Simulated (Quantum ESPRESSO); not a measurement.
MnIr under changes of volume

One of the cells (13.535 Å³/atom); the others are scaled copies at fixed shape and fractional positions:

```
CELL_PARAMETERS angstrom
2.72590 0.00000 0.00000
0.00000 2.72590 0.00000
0.00000 0.00000 3.64300
ATOMIC_POSITIONS crystal
Ir 0.00000 0.00000 0.00000
Mn 0.50000 0.50000 0.50000
```

```yaml
Program: Quantum ESPRESSO 7.5
Functional: LDA
Potentials_or_basis: GBRV 1.5 LDA
Cutoff: 612 eV
Density_cutoff: 4898 eV
k_mesh: 10 × 10 × 7
Occupations: fermi-dirac, width 0.05 eV
Spin: collinear spin, ferromagnetic start
Starting_moments: "[0.6, 4.0] μB"
```

```tsv
volume (Å³/atom)	energy over the lowest point (meV/atom)	pressure (GPa)	moment (μB per cell)
12.723	0.00	-14.7	1.04
12.993	29.21	-20.0	1.11
13.264	66.81	-24.5	1.20
13.535	111.13	-27.9	1.35
13.805	?	?	?
14.076	214.61	-33.4	1.63
14.347	270.28	-27.9	2.59
```

**Question.** What does the run at 13.805 Å³/atom give?

**Answer.** Energy over the lowest point 160.37 meV/atom; pressure -30.8 GPa; moment 1.50 μB per cell.

Worked out: A Birch-Murnaghan fit of order 3 (a polynomial in V^(-2/3)) to the other rows has no minimum within the range. It gives 160.91 meV/atom at 13.805 Å³/atom, against the run's 160.37, and -dE/dV = -30.6 GPa, against -30.8. The moment follows no smooth curve through the other rows.

Energies are extrapolated to zero smearing.

Caveats: the moment fell far below its start of 4 μB, so a state of higher moment may lie lower in energy (some runs); the cell as given lies far from equilibrium (some runs).

Timing: 7 timed runs behind this (LDA single point; inputs of 2 atoms) took 50 s to 2.1 min of wall time each (median 62 s), on 2 MPI ranks of Intel Xeon Platinum 8259CL (Skylake/Cascade Lake). Launch command: `OMP_NUM_THREADS=1 mpirun -n 2 pw.x -nk 2 -in pw.in > pw.out`. The hosts were shared with other jobs.
